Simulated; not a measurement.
# Sn3Ge (Fm-3m): electronic heat capacity and spin susceptibility from the density of states

Level of theory: DFT PBE, scalar-relativistic, plane waves, PAW.

Cutoff 420 eV; k points 10×10×10 on the computed 4-atom cell (Γ-centred); Gaussian smearing, width 0.10 eV; no spin polarisation.

Relaxed cell: Fm-3m, a = 7.425 Å, b = 7.425 Å, c = 7.425 Å, α = 90.00°, β = 90.00°, γ = 90.00°, 4 atoms in the primitive cell. Whether it is the stable form of this composition wasn't checked.

The density of states at the Fermi level is 2.693 states/eV in the cell of 4 atoms (1 formula unit; both spins, tetrahedra on a 15×15×15 mesh).

Q: What Sommerfeld coefficient and Pauli susceptibility does this give?

A: Per formula unit N(E_F) = 2.693 states/eV. γ = (π²/3) k_B² N(E_F) N_A = 2.357 mJ/(mol K²) per state/eV, so γ = 6.3 mJ/(mol K²), a mole of formula units. χ_P = μ_B² N(E_F) N_A = 3.23×10⁻⁵ emu/mol per state/eV gives 8.7×10⁻⁵ emu/mol. This is the bare band result: a measured γ of the same phase is as a rule larger by a factor 1 + λ from phonons and spin fluctuations, the spin part of χ is larger by the Stoner factor, and a measured χ also holds orbital and core terms. N(E_F) at one energy is sensitive to the mesh where the density of states has sharp peaks.

Run time: a run of the PBE single point behind this (4 atoms in its input) took 72 s on one thread of Intel Xeon Platinum 8259CL (Skylake/Cascade Lake), with a peak memory of 0.59 GiB. Command: `dft run input.yaml --threads 1 --pin off --max-ram 2560MiB --backend cpu --events-out ev --progress --plain --runs-dir out`. The host was shared with other jobs. The program was a development build.
